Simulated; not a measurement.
# A vibration from a frozen displacement in CaF2

Level of theory: DFT PBE, scalar-relativistic, plane waves, PAW. Cutoff 420 eV, Γ-centred 8×8×8 k-points, Gaussian smearing of 0.05 eV. No spin polarisation. Energies are free energies at this smearing, counted from the undisturbed cell; pressure is positive in compression.

The starting cell (as given, not relaxed at this level; it stands at 2.2 GPa):

```
Ca F
1.0
     0.00000    2.73125    2.73125
     2.73125    0.00000    2.73125
     2.73125    2.73125    0.00000
Ca F
1 2
Cartesian
  0.0000 0.0000 0.0000
  1.3656 1.3656 1.3656
  4.0969 4.0969 4.0969
```

Every F atom is moved by x along the Cartesian unit vector (1.000, 0.000, 0.000); the cell and all other atoms stay fixed. The cell's volume is 40.75 Å³; the moved atoms weigh 37.997 u together and the others 40.078 u. Some rows repeat others by symmetry and weren't run.

| x (Å) | ΔE (meV/cell) | total force on the moved atoms along the move (eV/Å) | pressure (GPa) |
| --- | --- | --- | --- |
| -0.2000 | 87.58 | 0.8848 | 3.7746 |
| -0.1750 | 66.89 | 0.7706 | 3.4023 |
| -0.1500 | 49.03 | 0.6578 | 3.0790 |
| -0.1250 | 33.99 | 0.5462 | 2.8051 |
| -0.1000 | 21.72 | 0.4356 | 2.5807 |
| -0.0750 | 12.20 | 0.3258 | 2.4059 |
| -0.0500 | 5.42 | 0.2168 | 2.2809 |
| -0.0250 | 1.35 | 0.1084 | 2.2055 |
| 0.0000 | 0.00 | 0.0000 | 2.1811 |
| 0.0250 | 1.35 | -0.1084 | 2.2055 |
| 0.0500 | 5.42 | -0.2168 | 2.2809 |
| 0.0750 | 12.20 | -0.3258 | 2.4059 |
| 0.1000 | 21.72 | -0.4356 | 2.5807 |
| 0.1250 | 33.99 | -0.5462 | 2.8051 |
| 0.1500 | 49.03 | -0.6578 | 3.0790 |
| 0.1750 | 66.89 | -0.7706 | 3.4023 |
| 0.2000 | 87.58 | -0.8848 | 3.7746 |

What frequency belongs to this motion?

The force constant is k = −dF/dx = 4.336 eV/Å², from the parabola through x = -0.0250, 0 and 0.0250. In every cell the moved atoms swing against the rest, so the mass is μ = m₁m₂/(m₁ + m₂) = 19.505 u, and ν̃ = 521.5 cm⁻¹ × √(|k|/μ) = 246 cm⁻¹, at this cell's pressure of 2.2 GPa. To first order in x, and within 1 %, the force on every atom lies along the move and, within each of the two groups, in proportion to the atom's mass, so this is itself a mode at the zone centre of this cell, taken without macroscopic field (the transverse frequency in a polar insulator).

How far does the harmonic law reach?

At x = -0.200 Å, kx²/2 = 86.72 meV against the computed 87.58 meV (+1.0 %): the well is still close to harmonic there.

The pressure changes with x². What does that say about the frequency under compression?

With E = k(V)x²/2, k ∝ V^(−2γ) and x scaling with the cell as V^(1/3), P − P0 = −∂E/∂V = (2γ − 2/3) ΔE/V. At x = 0.0500 Å, V(P − P0) = 40.75 × 0.09982 / 160.2 eV = 25.39 meV and ΔE = 5.42 meV, so γ = 1/3 + V(P − P0)/(2ΔE) = 2.68. This is the Grüneisen parameter of the motion under uniform scaling of the cell: shrinking the cell evenly by 1 % in volume raises the frequency by about 2.68 %.

Timing: 9 of the runs behind this (PBE single point; inputs of 3 atoms) took 1.5 to 3.9 s of wall time each (median 3.8 s), on one thread of Arm Neoverse V1. Launch command: `dft run input.yaml --threads 1 --pin off --max-ram 2560MiB --backend cpu --events-out ev --progress --plain --runs-dir out`. The hosts were shared, and the program was a development build.
